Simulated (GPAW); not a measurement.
# MoSe2 in GPAW: dielectric tensor with LDA

Aim: the dielectric tensor of MoSe2 with LDA.

Everything below comes from runs of GPAW 26.7.0. Logs are shortened: lines on timing, memory, paths and dates and some standing lists are left out, and cuts for length are marked. The log counts tension as positive stress, the text compression.

### Step 1. The structure

The cell holds a slab with vacuum, 6 atoms: a = 3.321 Å, b = 3.321 Å, c = 22.894 Å, α = 90.00°, β = 90.00°, γ = 120.00°.

### Step 2. Dielectric tensor, LDA

The input, run.py:

```python
import numpy as np
from ase.dft.bandgap import bandgap
from ase.io import read, write
from gpaw import GPAW, PW
from gpaw.response.df import DielectricFunction

atoms = read('MoSe2.xyz')

calc = GPAW(mode=PW(400),
            xc='LDA',
            kpts={'size': (7, 7, 1), 'gamma': True},
            occupations={'name': 'fermi-dirac', 'width': 0.001},
            nbands=46,
            convergence={'density': 1e-06},
            maxiter=150,
            txt='gpaw.txt')
atoms.calc = calc
energy = atoms.get_potential_energy()
calc.write('gs.gpw')
write('result.traj', atoms)
print(f'Energy: {energy:.6f} eV')
print('Fermi level:', round(calc.get_fermi_level(), 4), 'eV')
print(f'Gap: {bandgap(calc)[0]:.4f} eV, direct: {bandgap(calc, direct=True)[0]:.4f} eV')

for size in [(10, 10, 2)]:
    name = 'x'.join(str(n) for n in size)
    dense = calc.fixed_density(kpts={'size': size, 'gamma': True},
                               nbands=80, convergence={'bands': 74, 'eigenstates': 1e-7},
                               update_fermi_level=True, txt=f'dense-{name}.txt')
    dense.write(f'{name}.gpw', mode='all')
    df = DielectricFunction(f'{name}.gpw', frequencies=np.array([0.0]), hilbert=False, eta=0.001,
                            ecut=80, nbands=74, intraband=False, txt=f'df-{name}.txt')
    for xc in ['RPA']:
        for direction in ['x', 'y', 'z', [0, 1, 1], [1, 0, 1], [1, 1, 0]]:
            e0, e = df.get_macroscopic_dielectric_constant(xc=xc, direction=direction)
            print(f'{name} {xc} {direction}: {e0:.4f} without, {e:.4f} with local fields')
```

The input, MoSe2.xyz:

```xyz
6
Lattice="3.3210629485 0.0000000000 0.0000000000 -1.6605314743 2.8761248810 0.0000000000 0.0000000000 0.0000000000 22.8938069200" Properties=species:S:1:pos:R:3 pbc="T T T"
Mo    -0.0000000002      1.9174165874     19.5046867272
Mo     1.6605314744      0.9587082936      3.3891201928
Se     1.6605314744      0.9587082936     17.8517220452
Se    -0.0000000002      1.9174165874      1.7344538141
Se     1.6605314744      0.9587082936     21.1593531059
Se    -0.0000000002      1.9174165874      5.0420848748
```

Potentials or basis: the program's PAW data sets (release 1.2.1) made for this functional, pw.

On the command line:

```bash
$ OMP_NUM_THREADS=1 python run.py
```

gpaw.txt:

```text
__  _  _
 | _ |_)|_||  |
 |__||  | ||/\| - 26.7.0

Input parameters:
  mode=PW(ecut=400.0),
  convergence={'density': 1e-06},
  kpts=MonkhorstPack(size=(7, 7, 1), gamma=True),
  maxiter=150,
  nbands=46,
  occupations=Occupations(name='fermi-dirac', width=0.001),
  xc=XC(name='LDA')

Diagonalizing LCAO Hamiltonian
Converting LCAO to pw mode

           Se

        Mo

           Se

        Se

           Mo

        Se

Atoms  # Å, Bohr magnetons
|   | symbol |         x |        y |         z |    initial magnetic moments |
|---|--------|-----------|----------|-----------|-----------------------------|
| 0 |     Mo | -0.000000 | 1.917417 | 19.504687 | ( 0.0000,  0.0000,  0.0000) |
| 1 |     Mo |  1.660531 | 0.958708 |  3.389120 | ( 0.0000,  0.0000,  0.0000) |
| 2 |     Se |  1.660531 | 0.958708 | 17.851722 | ( 0.0000,  0.0000,  0.0000) |
| 3 |     Se | -0.000000 | 1.917417 |  1.734454 | ( 0.0000,  0.0000,  0.0000) |
| 4 |     Se |  1.660531 | 0.958708 | 21.159353 | ( 0.0000,  0.0000,  0.0000) |
| 5 |     Se | -0.000000 | 1.917417 |  5.042085 | ( 0.0000,  0.0000,  0.0000) |

Unit cell  # Å
| periodic |         x |        y |         z |   lengths |     angles |
|----------|-----------|----------|-----------|-----------|------------|
|      yes |  3.321063 | 0.000000 |  0.000000 |  3.321063 |  90.000000 |
|      yes | -1.660531 | 2.876125 |  0.000000 |  3.321063 |  90.000000 |
|      yes |  0.000000 | 0.000000 | 22.893807 | 22.893807 | 120.000000 |

Number of symmetries: 12
Symmetry operations  # r_c * U_cc + t_c -> r_c
|    | kind |            matrix            |
|----|------|------------------------------|
|  0 |  σ   |  1, 1, 0,  0,-1, 0,  0, 0, 1 |
|  1 |  S6  |  1, 1, 0, -1, 0, 0,  0, 0,-1 |
|  2 |  E   |  1, 0, 0,  0, 1, 0,  0, 0, 1 |
|  3 |  C2  |  1, 0, 0, -1,-1, 0,  0, 0,-1 |
|  4 |  C2  |  0, 1, 0,  1, 0, 0,  0, 0,-1 |
|  5 |  C3  |  0, 1, 0, -1,-1, 0,  0, 0, 1 |
|  6 |  S6  |  0,-1, 0,  1, 1, 0,  0, 0,-1 |
|  7 |  σ   |  0,-1, 0, -1, 0, 0,  0, 0, 1 |
|  8 |  σ   | -1, 0, 0,  1, 1, 0,  0, 0, 1 |
|  9 |  i   | -1, 0, 0,  0,-1, 0,  0, 0,-1 |
| 10 |  C3  | -1,-1, 0,  1, 0, 0,  0, 0, 1 |
| 11 |  C2  | -1,-1, 0,  0, 1, 0,  0, 0,-1 |

BZ-sampling:
  Number of BZ points: 49
  Number of IBZ points: 8

  Monkhorst-Pack size: [7, 7, 1]
  Monkhorst-Pack shift: [0, 0, 0]

K-points  # in reciprocal-cell coordinates
|   |                                coordinates |     weight |
|---|--------------------------------------------|------------|
| 0 | (  0.00000000,   0.00000000,   0.00000000) | 0.02040816 |
| 1 | (  0.14285714,   0.00000000,   0.00000000) | 0.12244898 |
| 2 | (  0.28571429,  -0.14285714,   0.00000000) | 0.12244898 |
| 3 | (  0.28571429,   0.00000000,   0.00000000) | 0.12244898 |
| 4 | (  0.42857143,  -0.14285714,   0.00000000) | 0.24489796 |
| 5 | (  0.42857143,   0.00000000,   0.00000000) | 0.12244898 |
| 6 | (  0.42857143,   0.28571429,   0.00000000) | 0.12244898 |
| 7 | (  0.42857143,   0.42857143,   0.00000000) | 0.12244898 |

Plane wave coefficients: 4023
Cutoff: 400.0 eV

Spin-components: 1 (collinear spins)
Bands:           46
Projectors:      32
Spin-degeneracy: 2
Datatype:        complex128

Parallelization:
  kpt:    1
  domain: 1
  band:   1

Density:
  Valence electrons: 52.0
  Components: 1
  Grid points: [ 16  16 108]
  Charge: 0.0  # |e|

Potential:
  Grid points: [ 16  16 108]

species:
  Mo:
    name:    Molybdenum
    Z:       42.0
    valence: 14
    core:    28
    charge:  0.0  # [|e|]
    compensation charges:
      type: gauss
      rc: 0.38  # [Å]
      lmax: 2
    cutoffs:
      filter: 2.16  # [Å]
      core: 1.42  # [Å]
    projectors
    | kind |    occ | energy [eV] | rcut [Å] |
    |------|--------|-------------|----------|
    |   4s |  2.000 |     -64.384 |    1.238 |
    |   5s |  1.000 |      -4.319 |    1.238 |
    |   4p |  6.000 |     -38.595 |    1.296 |
    |   5p |  0.000 |      -1.161 |    1.296 |
    |   4d |  5.000 |      -3.933 |    1.296 |
    |    d |        |      23.278 |    1.296 |

    Using partial waves for Mo as LCAO basis

  Se:
    name:    Selenium
    Z:       34.0
    valence: 6
    core:    28
    charge:  0.0  # [|e|]
    compensation charges:
      type: gauss
      rc: 0.27  # [Å]
      lmax: 2
    cutoffs:
      filter: 1.77  # [Å]
      core: 2.67  # [Å]
    projectors
    | kind |    occ | energy [eV] | rcut [Å] |
    |------|--------|-------------|----------|
    |   4s |  2.000 |     -17.472 |    0.847 |
    |   4p |  4.000 |      -6.656 |    1.005 |
    |    s |        |       9.739 |    0.847 |
    |    p |        |      20.555 |    1.005 |
    |    d |        |       0.000 |    0.847 |

    Using partial waves for Se as LCAO basis

Reference energy: -484108.320637  # eV

eigensolver:
  PPCG
  Converge bands: occupied
  niter=2

density mixing:
  MSR1-Mixer
  Pratt-step length: 0.05
  Maximum mixing coefficient: 0.75
  Old densities: 10
  SVD Regularization: 0.005
  Good broyden scale: 1.0
  Trust region scale: 1.0
  Backstep threshold: 4.0
  History deletion threshold: 6.0
  Fourier metric: weight=20.0, sigma=0.015

occupation numbers:
  Fermi-Dirac:
    width: 0.0010  # eV

poisson solver:
  ecut: 3200.0  # eV

xc functional:
  name: None

convergence criteria:
- Maximum integral of absolute [dens]ity change: 1e-06 electrons / valence electron
- Maximum [total energy] change in last 3 cyles: 0.0005 eV / valence electron
- Maximum integral of absolute [eigenst]ate change: 4e-08 eV^2 / valence electron
maximum number of iterations: 150

SCF iterations
|iter     | |      energy | eigst |  dens |
|---------|-|-------------|-------|-------|
|iter:   1| |  -48.034842 | +0.31 |       |
|iter:   2| |  -47.364626 | -1.45 | -1.03 |
|iter:   3| |  -45.957324 | -1.37 | -1.10 |
|iter:   4| |  -45.763125 | -1.86 | -1.42 |
|iter:   5| |  -45.864859 | -2.39 | -1.81 |
|iter:   6| |  -45.732527 | -2.59 | -1.77 |
|iter:   7| |  -45.725202 | -3.44 | -2.17 |
|iter:   8| |  -45.725162c| -4.81 | -3.14 |
|iter:   9| |  -45.725166c| -5.53 | -3.69 |
|iter:  10| |  -45.725167c| -6.34 | -4.33 |
|iter:  11| |  -45.725167c| -7.01 | -4.84 |
|iter:  12| |  -45.725167c| -7.63c| -5.30 |
|iter:  13| |  -45.725167c| -7.94c| -5.76 |
|iter:  14| |  -45.725167c| -8.28c| -6.34c|

Converged in 14 steps
Energy contributions relative to reference atoms: (reference = -484108.320637)

Energy contributions:
  Kinetic:           2.636668
  Coulomb:         -13.537423
  Zero:             -0.672764
  External:          0.000000
  Xc:              -34.151647
  Entropy:          -0.000000
  Spinorbit:         0.000000
  ----------------------------
  Free energy:     -45.725167
  Extrapolated:    -45.725167

dipole moment: (0.000025, 0.000044, 0.000349)  # |e|*Ang

Fermi level: 3.097
Eigenvalues  # (at kpt = [0.000, 0.000, 0.000])
| band index |      eig [eV] | occ [0-2] |
|------------|---------------|-----------|
|          0 |       -59.009 |     2.000 |
|        ... |               |           |
|         18 |        -0.474 |     2.000 |
|         19 |         0.381 |     2.000 |
|         20 |         0.511 |     2.000 |
|         21 |         0.511 |     2.000 |
|         22 |         0.523 |     2.000 |
|         23 |         0.523 |     2.000 |
[... 8 lines left out ...]
|         32 |         4.825 |     0.000 |
|         33 |         4.825 |     0.000 |
|        ... |               |           |
|         45 |        12.648 |     0.000 |

Gap: 1.408 eV
Transition (v -> c):
  (s=0, k=0, n=25, [0.00, 0.00, 0.00]) -> (s=0, k=2, n=26, [0.29, -0.14, 0.00])
Direct/indirect transitions are different
Direct gap: 1.755 eV
Transition at: (s=0, k=6, n=25, [0.43, 0.29, 0.00])
# Writing to gs.gpw (mode='')
```

Run time: 5.5 min. Hardware: 1 thread of Arm Neoverse V1, shared host; peak memory 0.62 GiB.

What came out:

```yaml
Free_energy: -45.7252 eV
Band_gap_on_the_k_mesh: 1.41 eV, indirect (least direct gap 1.76 eV)
Electronic_dielectric_tensor_diagonal: 8.90, 8.90, 1.88
```

Electronic dielectric tensor:
```
8.90 0.00 0.00
0.00 8.90 0.00
0.00 0.00 1.88
```

Caveat: the long-wavelength limit can be off by several per cent where d states take part. A hybrid or GW would open this gap; LDA tends to underestimate it.
